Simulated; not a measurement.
**BN: C on a B site**

A defect calculation: C on a B site in BN, supercell of 64 sites, in the charges +1, 0.

The COD entry's cell or inner coordinates are ideal or old and differ from later refinements, so a difference from it is no clean test against experiment.

Computed with an electronic-structure code (DFT PBE+D3(BJ), scalar-relativistic, plane waves, PAW, unless a step's input says otherwise).

2 further runs of the same task are left out: 2 set aside as unsound or not needed.

## (1) The structure to begin with

Symmetry: P6_3/mmc, No. 194, hexagonal system. Conventional cell: a = 2.506 Å, b = 2.506 Å, c = 6.614 Å, α = 90.00°, β = 90.00°, γ = 120.00°. B (site symmetry -6m2) has 3 N at 1.45 Å as nearest neighbours. N (site symmetry -6m2) has 3 B at 1.45 Å as nearest neighbours.

Structure file:

```
B N
1.0
     2.50643    0.00000    0.00000
    -1.25321    2.17063    0.00000
     0.00000    0.00000    6.61412
B N
2 2
Cartesian
  0.0000 1.4471 1.6535
  1.2532 0.7235 4.9606
  0.0000 1.4471 4.9606
  1.2532 0.7235 1.6535
```

It is the result of an earlier relaxation at this level (volume 9.00 Å³/atom; gap on the mesh: 4.27 eV).

The host's static dielectric tensor, from an earlier linear-response run, has a mean of 5.43.

## (2) Reference: the perfect crystal in the supercell

input.yaml reads:

```yaml
crystal:
  lattice:
    - [0.0, 8.6825123384, 0.0]
    - [-5.0128508358, 4.3412561692, 6.6141239296]
    - [5.0128508358, 4.3412561692, 6.6141239296]
  atoms:
    - { symbol: B, position: [0.0416666667, 0.125, 0.125] }
    - { symbol: B, position: [0.0416666667, 0.875, 0.375] }
    - { symbol: B, position: [0.2916666667, 0.0, 0.25] }
    - { symbol: B, position: [0.5416666667, 0.125, 0.125] }
    - { symbol: B, position: [0.0416666667, 0.625, 0.625] }
    - { symbol: B, position: [0.2916666667, 0.75, 0.5] }
    - { symbol: B, position: [0.5416666667, 0.875, 0.375] }
    - { symbol: B, position: [0.7916666667, 0.0, 0.25] }
    - { symbol: B, position: [0.0416666667, 0.375, 0.875] }
    - { symbol: B, position: [0.2916666667, 0.5, 0.75] }
    - { symbol: B, position: [0.5416666667, 0.625, 0.625] }
    - { symbol: B, position: [0.7916666667, 0.75, 0.5] }
    - { symbol: B, position: [0.2916666667, 0.25, 0.0] }
    - { symbol: B, position: [0.5416666667, 0.375, 0.875] }
    - { symbol: B, position: [0.7916666667, 0.5, 0.75] }
    - { symbol: B, position: [0.7916666667, 0.25, 0.0] }
    - { symbol: B, position: [0.7083333333, 0.25, 0.5] }
    - { symbol: B, position: [0.7083333333, 0.0, 0.75] }
    - { symbol: B, position: [0.9583333333, 0.125, 0.625] }
    - { symbol: B, position: [0.2083333333, 0.25, 0.5] }
    - { symbol: B, position: [0.7083333333, 0.75, 0.0] }
    - { symbol: B, position: [0.9583333333, 0.875, 0.875] }
    - { symbol: B, position: [0.2083333333, 0.0, 0.75] }
    - { symbol: B, position: [0.4583333333, 0.125, 0.625] }
    - { symbol: B, position: [0.7083333333, 0.5, 0.25] }
    - { symbol: B, position: [0.9583333333, 0.625, 0.125] }
    - { symbol: B, position: [0.2083333333, 0.75, 0.0] }
    - { symbol: B, position: [0.4583333333, 0.875, 0.875] }
    - { symbol: B, position: [0.9583333333, 0.375, 0.375] }
    - { symbol: B, position: [0.2083333333, 0.5, 0.25] }
    - { symbol: B, position: [0.4583333333, 0.625, 0.125] }
    - { symbol: B, position: [0.4583333333, 0.375, 0.375] }
    - { symbol: "N", position: [0.7916666667, 0.375, 0.375] }
    - { symbol: "N", position: [0.7916666667, 0.125, 0.625] }
    - { symbol: "N", position: [0.0416666667, 0.25, 0.5] }
    - { symbol: "N", position: [0.2916666667, 0.375, 0.375] }
    - { symbol: "N", position: [0.7916666667, 0.875, 0.875] }
    - { symbol: "N", position: [0.0416666667, 0.0, 0.75] }
    - { symbol: "N", position: [0.2916666667, 0.125, 0.625] }
    - { symbol: "N", position: [0.5416666667, 0.25, 0.5] }
    - { symbol: "N", position: [0.7916666667, 0.625, 0.125] }
    - { symbol: "N", position: [0.0416666667, 0.75, 0.0] }
    - { symbol: "N", position: [0.2916666667, 0.875, 0.875] }
    - { symbol: "N", position: [0.5416666667, 0.0, 0.75] }
    - { symbol: "N", position: [0.0416666667, 0.5, 0.25] }
    - { symbol: "N", position: [0.2916666667, 0.625, 0.125] }
    - { symbol: "N", position: [0.5416666667, 0.75, 0.0] }
    - { symbol: "N", position: [0.5416666667, 0.5, 0.25] }
    - { symbol: "N", position: [0.9583333333, 0.0, 0.25] }
    - { symbol: "N", position: [0.9583333333, 0.75, 0.5] }
    - { symbol: "N", position: [0.2083333333, 0.875, 0.375] }
    - { symbol: "N", position: [0.4583333333, 0.0, 0.25] }
    - { symbol: "N", position: [0.9583333333, 0.5, 0.75] }
    - { symbol: "N", position: [0.2083333333, 0.625, 0.625] }
    - { symbol: "N", position: [0.4583333333, 0.75, 0.5] }
    - { symbol: "N", position: [0.7083333333, 0.875, 0.375] }
    - { symbol: "N", position: [0.9583333333, 0.25, 0.0] }
    - { symbol: "N", position: [0.2083333333, 0.375, 0.875] }
    - { symbol: "N", position: [0.4583333333, 0.5, 0.75] }
    - { symbol: "N", position: [0.7083333333, 0.625, 0.625] }
    - { symbol: "N", position: [0.2083333333, 0.125, 0.125] }
    - { symbol: "N", position: [0.4583333333, 0.25, 0.0] }
    - { symbol: "N", position: [0.7083333333, 0.375, 0.875] }
    - { symbol: "N", position: [0.7083333333, 0.125, 0.125] }
basis:
  ecutwfc: 420
  xc_grid: 2
kpoints:
  mp_grid: { grid: [2, 2, 2], shift: [0.0, 0.0, 0.0] }
hamiltonian:
  xc: pbe
  dispersion: d3bj
scf:
  occupations: { method: gaussian, width: 0.01 }
output:
  forces: true
  stress: true
  eigenvalues: true
  write_density: true
  write_potential: true
  elf: true
  volumetric_format: npy
```

The run is started by

```
$ dft run input.yaml --threads 4 --pin off --max-ram 10240MiB --backend cpu --events-out ev --progress --plain --runs-dir out
```

The log of the run, cut to the lines that bear on the results:

```text
Warning: RAYON_NUM_THREADS=4 ignored (pool sized by the plan → 4); use --threads N
[...]
Pseudopotentials: kind: paw
Pseudopotential: B, paw, valence charge 3, recommended cutoff 420 eV (normal), B.paw
Pseudopotential: N, paw, valence charge 5, recommended cutoff 420 eV (normal), N.paw
Functional definition: PBE
[...]
Crystal: 64 atoms, lattice volume = 575.748 Å³
Basis set: ecut = 420 eV, 11305 PW (Γ), exchange–correlation on 120×128×128 points (8 copies of the dense FFT grid, shifted against one another)
Bands: 192, of which v1, the nominal top of the filled ones, is band 128 counted from 1 (127 counted from 0)
Symmetry: 128 space group operations
Space group: P63/mmc (ITA 194), of the structure as read, at distance tolerance 8.3e-5 Å
k-points: 5 of 8
[...]
SCF iter   1: F=—  HF=-17365.924033 eV  |F-HF|=—  |Δ(HF+E_count)|=         —  Δρ=1.45e-3  dr2=3.25e-3  ethr=1.77e-3  ⟨swp⟩=6.2  Hψ=4313  notcnv=0  defer=125
[...]
SCF iter   6: F=-17365.949091 eV  HF=-17365.949091 eV  |F-HF|=2.59e-8  |Δ(HF+E_count)|=   8.11e-7  Δρ=3.48e-6  dr2=2.81e-8  ethr=3.91e-11  ⟨swp⟩=23.8  Hψ=8785  notcnv=0
[...]
SCF converged after 6 iterations
Free energy (F): -17365.949091 eV
[...]
E sigma→0 (E₀):  -17365.949091 eV
Fermi energy:    6.917513 eV
[...]
--- Forces (eV/Å), atoms counted from 1 ---
  atom   1  B     -0.00000000    -0.00275314    -0.00000000
  atom   2  B     -0.00000000    -0.00275314    -0.00000000
  atom   3  B      0.00000000    -0.00275314    -0.00000000
  atom   4  B      0.00000000    -0.00275314    -0.00000000
  atom   5  B     -0.00000000    -0.00275314    -0.00000000
  atom   6  B      0.00000000    -0.00275314    -0.00000000
  atom   7  B      0.00000000    -0.00275314    -0.00000000
  atom   8  B      0.00000000    -0.00275314    -0.00000000
[...]
--- Stress (GPa, compression-positive) ---
        0.007262       0.000000      -0.000000
        0.000000       0.038247       0.000000
       -0.000000       0.000000      -0.015427
  P = ⅓ Tr σ = 0.0100 GPa (0.100 kbar)
--- Band table (eV; the first three rows and the last of 5) ---
[...]
```

It took 31 s on 4 threads of AMD EPYC (Zen 3), shared host; peak memory 2.5 GiB.

Density in a lattice plane of the grid's cell (edges 8.68 and 9.37 Å, at 0.000 of the third edge), which holds B and N.

Ten even steps from '0' (0.02 e/Å³) to '9' (3.60 e/Å³):
```
0000000000000000000000
0000000000000000000000
1100110000111001100001
7632121001376321210013
8984111000289841110002
3763212100037632121000
0111001100001110011000
0000000000000000000000
0000000000000000000000
0000000000000000000000
0000000000000000000000
0000000000000000000000
0000110011100001100111
3000121236730001212367
8200011148982000111489
7310012123673100121236
1100001100111000011001
0000000000000000000000
0000000000000000000000
0000000000000000000000
```
Columns run along the first of these edges and rows up along the second, over one cell in 22 and 20 even steps from the bottom left corner. Atoms in the plane (fractional): B at (0.29, 0.25), B at (0.79, 0.25), B at (0.71, 0.75), B at (0.21, 0.75), N at (0.04, 0.75), N at (0.54, 0.75), N at (0.96, 0.25), N at (0.46, 0.25).

ELF in the same plane.

Ten even steps from '0' (0.01) to '9' (0.92):
```
0001221000000012210000
3113664224431136642244
8643775216886437752168
7795155104877951551048
5089103201650891032016
8779615520387796155203
5887536852158875368521
2353102665223531026652
0000000122100000001221
0000000000000000000000
0122100000001221000000
2256620135322566201353
5125863578851258635788
8302551697783025516977
5610230198056102301980
7840155159778401551597
8861257734688612577346
3442246631134422466311
0000012210000000122100
0000000000000000000000
```
Columns run along the first of these edges and rows up along the second, over one cell in 22 and 20 even steps from the bottom left corner. Atoms in the plane (fractional): B at (0.29, 0.25), B at (0.79, 0.25), B at (0.71, 0.75), B at (0.21, 0.75), N at (0.04, 0.75), N at (0.54, 0.75), N at (0.96, 0.25), N at (0.46, 0.25).

Both are smooth fields of the valence electrons: close to the nuclei they are not physical.

The highest ELF values outside the cores: 0.93 on the B–N line, 0.6 Å from B.

The supercell's rows, in vectors of the relaxed cell: 2 4 0; -1 2 1; 3 2 1.

## (3) The defect cell

The atom at (0.042, 0.125, 0.125) of the supercell is replaced. A small random displacement (spread 0.05 Å) lets the symmetry of the site break. Its neighbours are 3 N at 1.45 Å.

## (4) Charge state 0

input.yaml: that of step 2 with these lines changed.

```diff
@@ -6,3 +6,3 @@
   atoms:
-    - { symbol: B, position: [0.0416666667, 0.125, 0.125] }
+    - { symbol: C, position: [0.0329982979, 0.141989439, 0.1126431237], spin: 0.25 }
     - { symbol: B, position: [0.0416666667, 0.875, 0.375] }
@@ -54,3 +54,3 @@
     - { symbol: "N", position: [0.5416666667, 0.5, 0.25] }
-    - { symbol: "N", position: [0.9583333333, 0.0, 0.25] }
+    - { symbol: "N", position: [0.9482136258, 0.0061064702, 0.2418292744], spin: 0.25 }
     - { symbol: "N", position: [0.9583333333, 0.75, 0.5] }
@@ -62,3 +62,3 @@
     - { symbol: "N", position: [0.7083333333, 0.875, 0.375] }
-    - { symbol: "N", position: [0.9583333333, 0.25, 0.0] }
+    - { symbol: "N", position: [0.9681059469, 0.2500229656, -0.0012128576], spin: 0.25 }
     - { symbol: "N", position: [0.2083333333, 0.375, 0.875] }
@@ -66,3 +66,3 @@
     - { symbol: "N", position: [0.7083333333, 0.625, 0.625] }
-    - { symbol: "N", position: [0.2083333333, 0.125, 0.125] }
+    - { symbol: "N", position: [0.2171599459, 0.128432384, 0.1238043455], spin: 0.25 }
     - { symbol: "N", position: [0.4583333333, 0.25, 0.0] }
@@ -70,2 +70,12 @@
     - { symbol: "N", position: [0.7083333333, 0.125, 0.125] }
+  host:
+    lattice:
+      - [2.5064254179, 0.0, 0.0]
+      - [-1.253212709, 2.1706280846, 0.0]
+      - [0.0, 0.0, 6.6141239296]
+    atoms:
+      - { symbol: B, position: [0.3333333333, 0.6666666667, 0.25] }
+      - { symbol: B, position: [0.6666666667, 0.3333333333, 0.75] }
+      - { symbol: "N", position: [0.3333333333, 0.6666666667, 0.75] }
+      - { symbol: "N", position: [0.6666666667, 0.3333333333, 0.25] }
 basis:
@@ -82,4 +92,8 @@
   forces: true
-  stress: true
+  stress: false
   eigenvalues: true
+  populations: true
+  charged_corrections:
+    defect_position: [0.04166667, 0.125, 0.125]
+    epsilon: [[6.5653, 0.0, 0.0], [0.0, 6.5653, 0.0], [0.0, 0.0, 3.1722]]
   write_density: true
@@ -88 +102,7 @@
   volumetric_format: npy
+magnetization:
+  spin_polarized: true
+relax:
+  adjacent_minimum: "off"
+  f_tol: 0.025
+  max_steps: 60
```

The run is started by

```
$ dft run input.yaml --threads 4 --pin off --max-ram 10240MiB --backend cpu --events-out ev --progress --plain --runs-dir out
```

The log of the run, cut to the lines that bear on the results:

```text
Warning: RAYON_NUM_THREADS=4 ignored (pool sized by the plan → 4); use --threads N
[...]
Pseudopotentials: kind: paw
Pseudopotential: C, paw, valence charge 4, recommended cutoff 420 eV (normal), C.paw
Pseudopotential: B, paw, valence charge 3, recommended cutoff 420 eV (normal), B.paw
Pseudopotential: N, paw, valence charge 5, recommended cutoff 420 eV (normal), N.paw
Functional definition: PBE
[...]
Crystal: 64 atoms, lattice volume = 575.748 Å³
Basis set: ecut = 420 eV, 11305 PW (Γ), exchange–correlation on 120×128×128 points (8 copies of the dense FFT grid, shifted against one another)
Bands: 193, of which v1, the nominal top of the filled ones, is band 129 counted from 1 (128 counted from 0)
Symmetry: 1 space group operations
Space group: P1 (ITA 1), of the structure as read, at distance tolerance 8.3e-5 Å
Magnetic group: BNS 1.1 (UNI 1), of the structure as read, at distance tolerance 8.3e-5 Å
[...]
spin-set hold released at iteration 8 (site moments contracting): the magnetisation degrees of freedom join the quasi-Newton model from the next iteration; the mixer history was flushed
[...]
relax step   1: F+E_penalty+E_count = -17455.15875079 eV  Δ(F+E_penalty+E_count) = +0.000e0 eV  max|allowed force component| = 8.710e0 eV/Å  Δτ_max = 0.0000 Å  (13 SCF iters, dr2 threshold 1.56e-5 eV, accepted)
[...]
relax step   2: F+E_penalty+E_count = -17456.30694890 eV  Δ(F+E_penalty+E_count) = -1.148e0 eV  max|allowed force component| = 3.871e0 eV/Å  Δτ_max = 0.0851 Å  (6 SCF iters, dr2 threshold 1.00e-4 eV, accepted)
[...]
spin=Collinear: Resta preconditioning applied to the charge; magnetization (m = ρ↑ − ρ↓) channel mixes plain (no charge-response kernel on spin).
[...]
SCF iter   4: F=—  HF=-17456.743315 eV  |F-HF|=—  |Δ(HF+E_count)|=   6.91e-5  Δρ=1.30e-4 (↑1.30e-4 ↓1.13e-4)  dr2=1.59e-4  dr2_m=3.44e-5  M=1.000 μB ∫|m|=1.120 μB  β_m=0.70  ethr=6.99e-7  ⟨swp⟩=2.0  Hψ=4449  notcnv=0  defer=944
[...]
```

## (5) The log goes on: C on a B site (c), charge +0, atoms relaxed at the host's cell

The log, continued, cut to the lines that bear on the results:

```text
SCF iter   5: F=-17456.743387 eV  HF=-17456.743382 eV  |F-HF|=4.77e-6  |Δ(HF+E_count)|=   6.71e-5  Δρ=4.15e-5 (↑4.15e-5 ↓3.34e-5)  dr2=1.76e-5  dr2_m=3.81e-6  M=1.000 μB ∫|m|=1.120 μB  β_m=0.78  ethr=3.89e-8  ⟨swp⟩=21.5  Hψ=32649  notcnv=0
[...]
relax step   3: F+E_penalty+E_count = -17456.74339253 eV  Δ(F+E_penalty+E_count) = -4.364e-1 eV  max|allowed force component| = 1.232e-1 eV/Å  Δτ_max = 0.0774 Å  (6 SCF iters, dr2 threshold 1.00e-4 eV, accepted)
[...]
relax step   4: F+E_penalty+E_count = -17456.74457692 eV  Δ(F+E_penalty+E_count) = -1.184e-3 eV  max|allowed force component| = 1.510e-2 eV/Å  Δτ_max = 0.0104 Å  (6 SCF iters, dr2 threshold 9.49e-7 eV, accepted)
[...]
relax step   5: F+E_penalty+E_count = -17456.74457693 eV  Δ(F+E_penalty+E_count) = -1.205e-8 eV  max|allowed force component| = 1.509e-2 eV/Å  Δτ_max = 0.0000 Å  (3 SCF iters, accepted)
SCF converged after 3 iterations
Magnetization: 1.0000 μB (129.0000 up, 128.0000 down)
Absolute magnetization: 1.1228 μB (∫|ρ↑−ρ↓|, with the PAW one-centre terms)
Spin contamination: 0.0031 ħ² per cell (⟨S²⟩ above its minimum at these occupations)
[...]
Free energy (F): -17456.744577 eV
[...]
E sigma→0 (E₀):  -17456.744577 eV
Fermi energy:    8.514630 eV
[...]
--- Forces (eV/Å), atoms counted from 1 ---
  atom   1  C     -0.00122734    -0.00340864    -0.00084625
  atom   2  B     -0.01492555    -0.00463336     0.00254036
  atom   3  B     -0.01016980    -0.00560052    -0.00091388
  atom   4  B     -0.00042221     0.01139931    -0.00303115
  atom   5  B      0.00131532    -0.00281389     0.00165097
  atom   6  B     -0.00738510    -0.00674987    -0.00274539
  atom   7  B      0.00016177    -0.00198426     0.00088706
  atom   8  B     -0.00265837     0.01031289     0.00154502
[...]
--- Band table (eV; the first three rows and the last of 16) ---
[...]
```

## (6) More of the same log: C on a B site (c), charge +0, atoms relaxed at the host's cell

The log, continued, cut to the lines that bear on the results:

```text
[...]
--- Relaxed structure (5 steps of the walk, 5 accepted, 0 SCFs on fresh bases) ---
  F+E_penalty+E_count = -17456.74457693 eV   max|allowed force component| = 1.509e-2 eV/Å
  atoms:
    - { symbol: C, position: [0.04132559736908753, 0.1253911096086943, 0.1248731598526033] }
    - { symbol: B, position: [0.04187753070488354, 0.8764867474956524, 0.37359026645397514] }
    - { symbol: B, position: [0.28988943444475124, 0.000676617568334606, 0.24945656419301215] }
    - { symbol: B, position: [0.5412289930224684, 0.12528873916182906, 0.12476729442706135] }
    - { symbol: B, position: [0.04146210606836853, 0.6252553803836067, 0.6247256552442546] }
    - { symbol: B, position: [0.2916722296188391, 0.7504553822594328, 0.49973810881814174] }
    - { symbol: B, position: [0.5415935709281463, 0.8760717031501749, 0.37397412619482984] }
[...]
     5      B      2.6067     0.0125
     6      B      2.6026     0.0060
     7      B      2.6188     0.0407
     8      B      2.6200     0.0433
     9      B      2.6068     0.0125
    10      B      2.6050     0.0057
    11      B      2.6064     0.0098
    12      B      2.6186     0.0410
    13      B      2.6026     0.0060
    14      B      2.6064     0.0098
    15      B      2.6188     0.0406
    16      B      2.6059     0.0027
    17      B      2.6049     0.0008
    18      B      2.6071     0.0047
    19      B      2.6049     0.0008
    20      B      2.6049     0.0008
    21      B      2.6075     0.0057
    22      B      2.6059     0.0027
    23      B      2.6071     0.0047
    24      B      2.6059     0.0027
    25      B      2.6071     0.0047
    26      B      2.6059     0.0027
    27      B      2.6059     0.0024
    28      B      2.6059     0.0024
    29      B      2.6049     0.0008
    30      B      2.6071     0.0046
    31      B      2.6075     0.0057
    32      N      5.3380    -0.0004
    33      N      5.3385    -0.0005
```

(Part 1 of 2 ends here.)
